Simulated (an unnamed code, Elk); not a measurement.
# What spin–orbit coupling does to the bands of KF

```xyz
2
Lattice="3.2590 0.0000 0.0000 0.0000 3.2590 0.0000 0.0000 0.0000 3.2590" Properties=species:S:1:pos:R:3 pbc="T T T"
K     0.0000    0.0000    0.0000
F     1.6295    1.6295    1.6295
```

Atom numbers follow the list: K1, F2.

Structure from Materials Project entry mp-8454 (possibly hypothetical), not relaxed further.

All numbers are computed: DFT, PBE, all-electron APW+lo, Dirac cores, scalar-relativistic bands (Elk 11.2.3 with local patches); DFT, PBE, all-electron APW+lo, Dirac cores, scalar-relativistic bands with second-variational spin-orbit coupling (Elk 11.2.3 with local patches).

Settings: a Γ-centred 7×7×7 k mesh, Fermi–Dirac smearing of 0.0136 eV, R·Kmax = 8 on the mean sphere radius, lmax = 10, no spin polarisation; local orbitals for empty d or f shells were added to the species files; the unnamed code's LAPW agrees with Elk's plain run of this crystal within 0.15 eV in the gap (where the two part, Elk's levels and gaps are left out).

Levels between -4 and 3 eV, each run counted from its own valence-band top. Scalar levels are listed once for both spins; with the coupling every spinor state is counted. Levels near the edges of the range can cross them.

(1) At Γ (0.000, 0.000, 0.000) the scalar-relativistic levels are -0.05 (×3). What are they with spin–orbit coupling?

(2) At M (0.500, 0.500, 0.000) the scalar-relativistic levels are -0.61 (×2), 0.00. What are they with spin–orbit coupling?

(3) At X (0.000, 0.500, 0.000) the scalar-relativistic levels are -1.21, -0.16 (×2). What are they with spin–orbit coupling?

(4) Without the coupling the gap is 6.29 eV, indirect from M (0.5, 0.5, 0) to Γ (the direct gap is only 0.05 eV larger). And with it?

## Answers

(1) -0.09 (×2), -0.03 (×4).

(2) -0.63 (×2), -0.60 (×2), 0.00 (×2).

(3) -1.21 (×2), -0.18 (×2), -0.14 (×2).

(4) 6.29 eV, indirect from M (0.5, 0.5, 0) to Γ (the direct gap is only 0.03 eV larger).

Wall time with 2 atoms in the input: unnamed code, 6.6 s on one thread (processor not recorded). Time covers all that its run computed. Some hosts were shared with other jobs. The unnamed code was a development build.
